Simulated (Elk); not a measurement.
Crystal: CaO.

```
Ca O
1.0
     0.00000    2.40356    2.40356
     2.40356    0.00000    2.40356
     2.40356    2.40356    0.00000
Ca O
1 1
Direct
  0.00000 0.00000 0.00000
  0.50000 0.50000 0.50000
```

The cell is a database's computed one.

Base run:

| Item | Value |
| --- | --- |
| Program | Elk 11.2.3 (patched build) |
| Functional | RPBE |
| Potentials or basis | APW+lo converged |
| rgkmax | 10 |
| k mesh | 8 × 8 × 8 |
| Occupations | fermi-dirac, width 0.05 eV |
| Spin | no spin polarisation |

Its results: band gap on the k mesh 3.77 eV, indirect (least direct gap 4.14 eV).

**Question.** After a change of settings the same cell gave: band gap on the k mesh 3.48 eV, indirect (least direct gap 3.86 eV). Which change was it?
A. functional from RPBE to BLYP
B. functional from RPBE to LDA
C. functional from RPBE to PBE

**Answer.** B.

Not every run made on this cell is shown here.

Cost: 7 timed runs behind this (inputs of 2 atoms) took 38 to 45 s of wall time each (median 40 s), on 2 threads of Arm Neoverse V1. Of these: RPBE band structure, 39 s; BLYP band structure, 45 s. Each time covers all that its run computed. The hosts were shared with other jobs.
